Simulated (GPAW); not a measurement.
# Ni (Fm-3m) in GPAW: further runs

Aim: see how the results for Ni move with the level of theory and the settings. Levels: revTPSS+D4, SCAN, PBEsol+D3(BJ), BP86, r2SCAN. Tasks: equation of state, band structure.

Everything below comes from runs of GPAW 26.7.0. Logs are shortened: lines on timing, memory, paths and dates and some standing lists are left out, and cuts for length are marked. The log counts tension as positive stress, the text compression.

## Step 1: The crystal as given

It takes space group Fm-3m (No. 225, cubic). The conventional cell has a = 3.475 Å, b = 3.475 Å, c = 3.475 Å, α = 90.00°, β = 90.00°, γ = 90.00°. Ni (site symmetry m-3m) has 12 Ni at 2.46 Å as nearest neighbours.

## Step 2: Equation of state, revTPSS+D4, collinear spin, ferromagnetic start

run.py

```python
import spglib
from ase import Atoms
from ase.calculators.mixing import SumCalculator
from ase.eos import EquationOfState
from ase.io import Trajectory, read
from ase.units import GPa
from dftd4.ase import DFTD4
from gpaw import GPAW, PW

atoms = read('Ni.cif')
cell, positions, numbers = spglib.find_primitive(
    (atoms.cell[:], atoms.get_scaled_positions(), atoms.numbers), symprec=1e-4)
atoms = Atoms(numbers, cell=cell, scaled_positions=positions, pbc=True)
atoms.set_initial_magnetic_moments([1.0])

traj = Trajectory('eos.traj', 'w')
volumes, energies = [], []
for x in [0.94, 0.96, 0.98, 1.0, 1.02, 1.04, 1.06]:
    a = atoms.copy()
    a.set_cell(atoms.cell * x**(1 / 3), scale_atoms=True)
    calc = GPAW(mode=PW(600),
                xc='MGGA_X_REVTPSS+MGGA_C_REVTPSS',
                kpts={'size': (11, 11, 11), 'gamma': True},
                occupations={'name': 'fermi-dirac', 'width': 0.05},
                nbands=17,
                convergence={'density': 1e-05, 'energy': 1e-05},
                eigensolver='davidson',
                maxiter=150,
                txt=f'eos-{x:.2f}.txt')
    a.calc = SumCalculator([calc, DFTD4(method='revtpss')])
    energies.append(a.get_potential_energy())
    volumes.append(a.get_volume())
    p = -a.get_stress()[:3].mean() / GPa
    calc.write(f'eos-{x:.2f}.gpw')
    traj.write(a)
    print(f'{x:.2f} {volumes[-1]:10.4f} A^3 {energies[-1]:14.6f} eV {p:9.3f} GPa', flush=True)

v0, e0, B = EquationOfState(volumes, energies, eos='birchmurnaghan').fit()
print(f'V0 = {v0:.4f} A^3, E0 = {e0:.6f} eV, B0 = {B / GPa:.2f} GPa')
```

Ni.cif

```cif
data_Ni
_cell_length_a 3.47514587
_cell_length_b 3.47514587
_cell_length_c 3.47514587
_cell_angle_alpha 90.00000000
_cell_angle_beta 90.00000000
_cell_angle_gamma 90.00000000
_space_group_name_H-M_alt 'Fm-3m'
_space_group_name_Hall '-F 4 2 3'
_space_group_IT_number 225
loop_
_space_group_symop_operation_xyz
'x,y,z'
'-x,-y,-z'
'-y,x,z'
'y,-x,-z'
'-x,-y,z'
'x,y,-z'
'y,-x,z'
'-y,x,-z'
'x,-y,-z'
'-x,y,z'
'-y,-x,-z'
'y,x,z'
'-x,y,-z'
'x,-y,z'
'y,x,-z'
'-y,-x,z'
'z,x,y'
'-z,-x,-y'
'z,-y,x'
'-z,y,-x'
'z,-x,-y'
'-z,x,y'
'z,y,-x'
'-z,-y,x'
'-z,x,-y'
'z,-x,y'
'-z,-y,-x'
'z,y,x'
'-z,-x,y'
'z,x,-y'
'-z,y,x'
'z,-y,-x'
'y,z,x'
'-y,-z,-x'
'x,z,-y'
'-x,-z,y'
'-y,z,-x'
'y,-z,x'
'-x,z,y'
'x,-z,-y'
'-y,-z,x'
'y,z,-x'
'-x,-z,-y'
'x,z,y'
'y,-z,-x'
'-y,z,x'
'x,-z,y'
'-x,z,-y'
'x,y+1/2,z+1/2'
'-x,-y+1/2,-z+1/2'
'-y,x+1/2,z+1/2'
[... 62 lines left out ...]
'-z+1/2,-x,-y+1/2'
'z+1/2,-y,x+1/2'
'-z+1/2,y,-x+1/2'
'z+1/2,-x,-y+1/2'
'-z+1/2,x,y+1/2'
'z+1/2,y,-x+1/2'
'-z+1/2,-y,x+1/2'
'-z+1/2,x,-y+1/2'
'z+1/2,-x,y+1/2'
'-z+1/2,-y,-x+1/2'
'z+1/2,y,x+1/2'
'-z+1/2,-x,y+1/2'
'z+1/2,x,-y+1/2'
'-z+1/2,y,x+1/2'
'z+1/2,-y,-x+1/2'
'y+1/2,z,x+1/2'
'-y+1/2,-z,-x+1/2'
'x+1/2,z,-y+1/2'
'-x+1/2,-z,y+1/2'
'-y+1/2,z,-x+1/2'
'y+1/2,-z,x+1/2'
'-x+1/2,z,y+1/2'
'x+1/2,-z,-y+1/2'
'-y+1/2,-z,x+1/2'
'y+1/2,z,-x+1/2'
'-x+1/2,-z,-y+1/2'
'x+1/2,z,y+1/2'
'y+1/2,-z,-x+1/2'
'-y+1/2,z,x+1/2'
'x+1/2,-z,y+1/2'
'-x+1/2,z,-y+1/2'
'x+1/2,y+1/2,z'
'-x+1/2,-y+1/2,-z'
'-y+1/2,x+1/2,z'
'y+1/2,-x+1/2,-z'
'-x+1/2,-y+1/2,z'
'x+1/2,y+1/2,-z'
'y+1/2,-x+1/2,z'
'-y+1/2,x+1/2,-z'
'x+1/2,-y+1/2,-z'
'-x+1/2,y+1/2,z'
'-y+1/2,-x+1/2,-z'
'y+1/2,x+1/2,z'
'-x+1/2,y+1/2,-z'
'x+1/2,-y+1/2,z'
'y+1/2,x+1/2,-z'
'-y+1/2,-x+1/2,z'
'z+1/2,x+1/2,y'
'-z+1/2,-x+1/2,-y'
'z+1/2,-y+1/2,x'
'-z+1/2,y+1/2,-x'
'z+1/2,-x+1/2,-y'
'-z+1/2,x+1/2,y'
'z+1/2,y+1/2,-x'
'-z+1/2,-y+1/2,x'
'-z+1/2,x+1/2,-y'
'z+1/2,-x+1/2,y'
'-z+1/2,-y+1/2,-x'
'z+1/2,y+1/2,x'
'-z+1/2,-x+1/2,y'
'z+1/2,x+1/2,-y'
'-z+1/2,y+1/2,x'
'z+1/2,-y+1/2,-x'
'y+1/2,z+1/2,x'
'-y+1/2,-z+1/2,-x'
'x+1/2,z+1/2,-y'
'-x+1/2,-z+1/2,y'
'-y+1/2,z+1/2,-x'
'y+1/2,-z+1/2,x'
'-x+1/2,z+1/2,y'
'x+1/2,-z+1/2,-y'
'-y+1/2,-z+1/2,x'
'y+1/2,z+1/2,-x'
'-x+1/2,-z+1/2,-y'
'x+1/2,z+1/2,y'
'y+1/2,-z+1/2,-x'
'-y+1/2,z+1/2,x'
'x+1/2,-z+1/2,y'
'-x+1/2,z+1/2,-y'
loop_
_atom_site_label
_atom_site_type_symbol
_atom_site_symmetry_multiplicity
_atom_site_Wyckoff_symbol
_atom_site_fract_x
_atom_site_fract_y
_atom_site_fract_z
_atom_site_occupancy
Ni1 Ni 4 a 0.0000000000 0.0000000000 0.0000000000 1
```

Potentials or basis: GPAW PAW data sets (gpaw-data 1.2.1), pw.

The run is started by

```sh
$ OMP_NUM_THREADS=1 python run.py
```

The log of the run:

```text
__  _  _
 | _ |_)|_||  |
 |__||  | ||/\| - 26.7.0

Input parameters:
  mode=PW(ecut=600.0),
  convergence={'density': 1e-05, 'energy': 1e-05},
  eigensolver=Davidson(niter=2),
  kpts=MonkhorstPack(size=(11, 11, 11), gamma=True),
  maxiter=150,
  nbands=17,
  occupations=Occupations(name='fermi-dirac', width=0.05),
  xc=XC(name='MGGA_X_REVTPSS+MGGA_C_REVTPSS')

Diagonalizing LCAO Hamiltonian
Converting LCAO to pw mode

       Ni

Atoms  # Å, Bohr magnetons
|   | symbol |        x |        y |        z |    initial magnetic moments |
|---|--------|----------|----------|----------|-----------------------------|
| 0 |     Ni | 0.000000 | 0.000000 | 0.000000 | ( 0.0000,  0.0000,  1.0000) |

Unit cell  # Å
| periodic |        x |        y |        z |  lengths |    angles |
|----------|----------|----------|----------|----------|-----------|
|      yes | 0.000000 | 1.702102 | 1.702102 | 2.407136 | 60.000000 |
|      yes | 1.702102 | 0.000000 | 1.702102 | 2.407136 | 60.000000 |
|      yes | 1.702102 | 1.702102 | 0.000000 | 2.407136 | 60.000000 |

Number of symmetries: 48
Symmetry operations  # r_c * U_cc + t_c -> r_c
|    | kind |            matrix            |
|----|------|------------------------------|
|  0 |  σ   |  1, 0, 0,  1, 0,-1,  1,-1, 0 |
|  1 |  C2  |  1, 0, 0,  1,-1, 0,  1, 0,-1 |
|  2 |  E   |  1, 0, 0,  0, 1, 0,  0, 0, 1 |
|  3 |  σ   |  1, 0, 0,  0, 0, 1,  0, 1, 0 |
|  4 |  C4  |  1, 0,-1,  1, 0, 0,  1,-1, 0 |
|  5 |  S6  |  1, 0,-1,  1,-1, 0,  1, 0, 0 |
|  6 |  σ   |  1, 0,-1,  0, 1,-1,  0, 0,-1 |
|  7 |  C3  |  1, 0,-1,  0, 0,-1,  0, 1,-1 |
|  8 |  S6  |  1,-1, 0,  1, 0, 0,  1, 0,-1 |
|  9 |  C4  |  1,-1, 0,  1, 0,-1,  1, 0, 0 |
| 10 |  C3  |  1,-1, 0,  0,-1, 1,  0,-1, 0 |
| 11 |  σ   |  1,-1, 0,  0,-1, 0,  0,-1, 1 |
| 12 |  σ   |  0, 1, 0,  1, 0, 0,  0, 0, 1 |
| 13 |  C4  |  0, 1, 0,  0, 1,-1, -1, 1, 0 |
| 14 |  C3  |  0, 1, 0,  0, 0, 1,  1, 0, 0 |
| 15 |  S6  |  0, 1, 0, -1, 1, 0,  0, 1,-1 |
| 16 |  C2  |  0, 1,-1,  1, 0,-1,  0, 0,-1 |
| 17 |  σ   |  0, 1,-1,  0, 1, 0, -1, 1, 0 |
| 18 |  S4  |  0, 1,-1,  0, 0,-1,  1, 0,-1 |
| 19 |  C4  |  0, 1,-1, -1, 1, 0,  0, 1, 0 |
| 20 |  C3  |  0, 0, 1,  1, 0, 0,  0, 1, 0 |
| 21 |  σ   |  0, 0, 1,  0, 1, 0,  1, 0, 0 |
| 22 |  S6  |  0, 0, 1,  0,-1, 1, -1, 0, 1 |
| 23 |  C4  |  0, 0, 1, -1, 0, 1,  0,-1, 1 |
| 24 |  S4  |  0, 0,-1,  1, 0,-1,  0, 1,-1 |
| 25 |  C3  |  0, 0,-1,  0, 1,-1,  1, 0,-1 |
| 26 |  C2  |  0, 0,-1,  0,-1, 0, -1, 0, 0 |
| 27 |  S6  |  0, 0,-1, -1, 0, 0,  0,-1, 0 |
| 28 |  S4  |  0,-1, 1,  1,-1, 0,  0,-1, 0 |
| 29 |  C4  |  0,-1, 1,  0, 0, 1, -1, 0, 1 |
| 30 |  C2  |  0,-1, 1,  0,-1, 0,  1,-1, 0 |
| 31 |  σ   |  0,-1, 1, -1, 0, 1,  0, 0, 1 |
| 32 |  C3  |  0,-1, 0,  1,-1, 0,  0,-1, 1 |
| 33 |  S6  |  0,-1, 0,  0, 0,-1, -1, 0, 0 |
| 34 |  S4  |  0,-1, 0,  0,-1, 1,  1,-1, 0 |
| 35 |  C2  |  0,-1, 0, -1, 0, 0,  0, 0,-1 |
| 36 |  C2  | -1, 1, 0,  0, 1, 0,  0, 1,-1 |
| 37 |  S6  | -1, 1, 0,  0, 1,-1,  0, 1, 0 |
| 38 |  S4  | -1, 1, 0, -1, 0, 1, -1, 0, 0 |
| 39 |  C3  | -1, 1, 0, -1, 0, 0, -1, 0, 1 |
| 40 |  S6  | -1, 0, 1,  0, 0, 1,  0,-1, 1 |
[... 72 lines left out ...]
    |   3p |  6.000 |     -71.394 |    1.207 |
    |   4p |  0.000 |      -1.226 |    1.207 |
    |   3d |  8.000 |      -8.875 |    1.138 |
    |    s |        |      21.570 |    1.164 |
    |    d |        |      18.337 |    1.138 |

    Using partial waves for Ni as LCAO basis

Reference energy: -41367.998447  # eV

eigensolver:
  Davidson
  Converge bands: occupied
  niter=2

density mixing:
  MSR1-Mixer
  Pratt-step length: 0.05
  Maximum mixing coefficient: 0.75
  Old densities: 10
  SVD Regularization: 0.005
  Good broyden scale: 1.0
  Trust region scale: 1.0
  Backstep threshold: 4.0
  History deletion threshold: 6.0
  Fourier metric: weight=20.0, sigma=0.015

occupation numbers:
  Fermi-Dirac:
    width: 0.0500  # eV

poisson solver:
  ecut: 4800.0  # eV

xc functional:
  name: MGGA_X_REVTPSS+MGGA_C_REVTPSS with 2 nearest neighbor stencil

convergence criteria:
- Maximum integral of absolute [dens]ity change: 1e-05 electrons / valence electron
- Maximum [total energy] change in last 3 cyles: 1e-05 eV / valence electron
- Maximum integral of absolute [eigenst]ate change: 4e-08 eV^2 / valence electron
maximum number of iterations: 150

SCF iterations
|iter     | |      energy | eigst |  dens |  magmom |
|---------|-|-------------|-------|-------|---------|
|iter:   1| |  112.945728 | +3.76 |       |  +1.0009|
|iter:   2| |    9.708865 | +0.75 | -0.41 |  +0.9612|
|iter:   3| |   -4.027089 | +0.22 | -1.51 |  +0.9449|
|iter:   4| |   -3.892802 | -1.41 | -1.03 |  +0.9345|
|iter:   5| |   -3.328121 | -2.99 | -1.05 |  +0.9010|
|iter:   6| |   -2.968655 | -2.66 | -1.22 |  +0.8394|
|iter:   7| |   -3.167656 | -2.62 | -1.69 |  +0.7669|
|iter:   8| |   -3.430075 | -3.20 | -1.31 |  +0.7157|
|iter:   9| |   -3.450667 | -3.95 | -1.18 |  +0.6890|
|iter:  10| |   -3.043282 | -2.68 | -1.20 |  +0.6402|
|iter:  11| |   -3.037797 | -2.99 | -1.92 |  +0.5784|
|iter:  12| |   -3.166095 | -3.18 | -1.98 |  +0.5656|
|iter:  13| |   -3.039560 | -3.29 | -1.47 |  +0.5660|
|iter:  14| |   -3.030941 | -4.03 | -2.02 |  +0.5782|
|iter:  15| |   -3.030973 | -5.53 | -3.44 |  +0.5816|
|iter:  16| |   -3.030971c| -6.74 | -3.33 |  +0.5814|
|iter:  17| |   -3.030972c| -8.37c| -4.36 |  +0.5813|
|iter:  18| |   -3.030973c| -8.59c| -4.63 |  +0.5812|
|iter:  19| |   -3.030973c| -9.97c| -4.94 |  +0.5812|
|iter:  20| |   -3.030973c|-10.45c| -5.35c|  +0.5812|

Converged in 20 steps
Energy contributions relative to reference atoms: (reference = -41367.998447)

Energy contributions:
  Kinetic:           4.352066
  Coulomb:          -2.046389
  Zero:              0.093492
  External:          0.000000
  Xc:               -5.424506
  Entropy:          -0.011271
  Spinorbit:         0.000000
  ----------------------------
  Free energy:      -3.036608
  Extrapolated:     -3.030973

dipole moment: (-7.022969, -7.022969, -7.022969)  # |e|*Ang

Total magnetic moment: (0.000000, 0.000000, 0.581198)

Local magnetic moments
|        x |        y |        z |
|----------|----------|----------|
| 0.000000 | 0.000000 | 0.612113 |  # Ni   0

Fermi level: 9.910
Eigenvalues  # (at kpt = [0.000, 0.000, 0.000])
| band index |      eig [eV] | occ [0-1] |      eig [eV] | occ [0-1] |
|------------|---------------|-----------|---------------|-----------|
|          0 |       -54.851 |     1.000 |       -54.039 |     1.000 |
|          1 |       -54.851 |     1.000 |       -54.039 |     1.000 |
|          2 |       -54.851 |     1.000 |       -54.039 |     1.000 |
|          3 |        -0.083 |     1.000 |        -0.096 |     1.000 |
|          4 |         7.087 |     1.000 |         7.898 |     1.000 |
|          5 |         7.087 |     1.000 |         7.898 |     1.000 |
[... 9 lines left out ...]
|         15 |        41.617 |     0.000 |        41.791 |     0.000 |
|         16 |        44.340 |     0.000 |        44.265 |     0.000 |

No gap
No difference between direct/indirect transitions

Stress tensor  # eV/Ang^3
|         x |         y |         z |
|-----------|-----------|-----------|
| -0.112511 |  0.000000 |  0.000000 |
|  0.000000 | -0.112511 | -0.000000 |
|  0.000000 | -0.000000 | -0.112511 |

# Writing to eos-0.94.gpw (mode='')
```

Wall time 6.1 min (1 thread of Intel Xeon Platinum 8488C (Sapphire Rapids), shared host); peak memory 0.55 GiB.

Results:

```
Equilibrium volume : 10.21 Å³/atom (rough: see the caveat)
Bulk modulus       : 270 GPa (rough)
```

Energy against volume, from the lowest point:
```
volume (Å³/atom)  energy (meV/atom)
           9.862               9.93
          10.072               1.06
          10.282               0.00
          10.492               5.88
          10.702              17.92
          10.912              35.65
          11.122              57.99
```

Caveat: the PAW data sets were made with another functional, which shifts forces and pressure a little.

## Step 3: Equation of state, SCAN, collinear spin, ferromagnetic start

Changes to run.py since step 2:

```diff
@@ -2,3 +2,2 @@
 from ase import Atoms
-from ase.calculators.mixing import SumCalculator
 from ase.eos import EquationOfState
@@ -6,3 +5,2 @@
 from ase.units import GPa
-from dftd4.ase import DFTD4
 from gpaw import GPAW, PW
@@ -21,3 +19,3 @@
     calc = GPAW(mode=PW(600),
-                xc='MGGA_X_REVTPSS+MGGA_C_REVTPSS',
+                xc='MGGA_X_SCAN+MGGA_C_SCAN',
                 kpts={'size': (11, 11, 11), 'gamma': True},
@@ -26,7 +24,6 @@
                 convergence={'density': 1e-05, 'energy': 1e-05},
-                eigensolver='davidson',
                 maxiter=150,
                 txt=f'eos-{x:.2f}.txt')
-    a.calc = SumCalculator([calc, DFTD4(method='revtpss')])
-    energies.append(a.get_potential_energy())
+    a.calc = calc
+    energies.append(a.get_potential_energy(force_consistent=True))
     volumes.append(a.get_volume())
```

Ni.cif is that of step 2.

Potentials or basis: GPAW PAW data sets (gpaw-data 1.2.1), pw.

The run is started by

```sh
$ OMP_NUM_THREADS=1 python run.py
```

Wall time 7.4 min (1 thread of Intel Xeon Platinum 8488C (Sapphire Rapids), shared host); peak memory 0.58 GiB.

Results (log left out):

```yaml
Equilibrium_volume: "10.57 Å³/atom (rough: see the caveat)"
Bulk_modulus: 220 GPa (rough)
```

Energy against volume, from the lowest point:
```csv
volume (Å³/atom),energy (meV/atom)
9.862,36.41
10.072,17.15
10.282,5.25
10.492,0.00
10.702,0.69
10.912,6.66
11.122,17.54
```

Caveat: the PAW data sets were made with another functional, which shifts forces and pressure a little.

## Step 4: Equation of state, PBEsol+D3(BJ), collinear spin, ferromagnetic start

run.py

```python
from ase.calculators.mixing import SumCalculator
from ase.eos import EquationOfState
from ase.io import Trajectory, read
from ase.units import GPa
from dftd3.ase import DFTD3
from gpaw import GPAW, PW, setup_paths

setup_paths.insert(0, '.')

atoms = read('POSCAR')
atoms.set_initial_magnetic_moments([1.0])

traj = Trajectory('eos.traj', 'w')
volumes, energies = [], []
for x in [0.94, 0.96, 0.98, 1.0, 1.02, 1.04, 1.06]:
    a = atoms.copy()
    a.set_cell(atoms.cell * x**(1 / 3), scale_atoms=True)
    calc = GPAW(mode=PW(600),
                xc='PBEsol',
                kpts={'size': (11, 11, 11), 'gamma': True},
                occupations={'name': 'fermi-dirac', 'width': 0.05},
                nbands=17,
                convergence={'density': 1e-05, 'energy': 1e-05},
                maxiter=150,
                txt=f'eos-{x:.2f}.txt')
    a.calc = SumCalculator([calc, DFTD3(method='pbesol', damping='d3bj')])
    energies.append(a.get_potential_energy())
    volumes.append(a.get_volume())
    p = -a.get_stress()[:3].mean() / GPa
    calc.write(f'eos-{x:.2f}.gpw')
    traj.write(a)
    print(f'{x:.2f} {volumes[-1]:10.4f} A^3 {energies[-1]:14.6f} eV {p:9.3f} GPa', flush=True)

v0, e0, B = EquationOfState(volumes, energies, eos='birchmurnaghan').fit()
print(f'V0 = {v0:.4f} A^3, E0 = {e0:.6f} eV, B0 = {B / GPa:.2f} GPa')
```

POSCAR

```
Ni
1.0
    0.0000000000      1.7375729330      1.7375729330
    1.7375729330      0.0000000000      1.7375729330
    1.7375729330      1.7375729330      0.0000000000
Ni
1
Direct
    0.0000000000      0.0000000000      0.0000000000
```

Potentials or basis: PAW data sets generated in the run's folder for this functional, pw.

The run is started by

```sh
$ gpaw-setup -f PBEsol Ni
$ OMP_NUM_THREADS=1 python run.py
```

Wall time 85 s (1 thread of Intel Xeon Platinum 8488C (Sapphire Rapids), shared host); peak memory 0.21 GiB.

Results (log left out):

* Equilibrium volume: 10.22 Å³/atom
* Bulk modulus: 254 GPa
* Pressure derivative of the bulk modulus: 5.0

Energy against volume, from the lowest point:
```csv
volume (Å³/atom),energy (meV/atom)
9.862,10.40
10.072,1.47
10.282,0.00
10.492,5.14
10.702,16.11
10.912,32.26
11.122,52.90
```

## Step 5: Equation of state, BP86, collinear spin, ferromagnetic start

Changes to run.py since step 4:

```diff
@@ -1,2 +1,3 @@
-from ase.calculators.mixing import SumCalculator
+import spglib
+from ase import Atoms
 from ase.eos import EquationOfState
@@ -4,3 +5,2 @@
 from ase.units import GPa
-from dftd3.ase import DFTD3
 from gpaw import GPAW, PW, setup_paths
@@ -9,3 +9,6 @@
 
-atoms = read('POSCAR')
+atoms = read('Ni.cif')
+cell, positions, numbers = spglib.find_primitive(
+    (atoms.cell[:], atoms.get_scaled_positions(), atoms.numbers), symprec=1e-4)
+atoms = Atoms(numbers, cell=cell, scaled_positions=positions, pbc=True)
 atoms.set_initial_magnetic_moments([1.0])
@@ -18,3 +21,3 @@
     calc = GPAW(mode=PW(600),
-                xc='PBEsol',
+                xc='GGA_X_B88+GGA_C_P86',
                 kpts={'size': (11, 11, 11), 'gamma': True},
@@ -25,4 +28,4 @@
                 txt=f'eos-{x:.2f}.txt')
-    a.calc = SumCalculator([calc, DFTD3(method='pbesol', damping='d3bj')])
-    energies.append(a.get_potential_energy())
+    a.calc = calc
+    energies.append(a.get_potential_energy(force_consistent=True))
     volumes.append(a.get_volume())
```

Ni.cif is that of step 3.

The run is started by

```sh
$ gpaw-setup -f GGA_X_B88+GGA_C_P86 Ni
$ OMP_NUM_THREADS=1 python run.py
```

Wall time 82 s (1 thread of Intel Xeon Platinum 8488C (Sapphire Rapids), shared host); peak memory 0.2 GiB.

It converged, with:

```
Equilibrium volume                      : 10.97 Å³/atom
Bulk modulus                            : 202 GPa
Pressure derivative of the bulk modulus : 5.0
```

Energy against volume, from the lowest point:
```csv
volume (Å³/atom),energy (meV/atom)
9.862,87.17
10.072,54.90
10.282,30.90
10.492,14.29
10.702,4.26
10.912,0.00
11.122,1.09
```

[end of part 1 of 2]
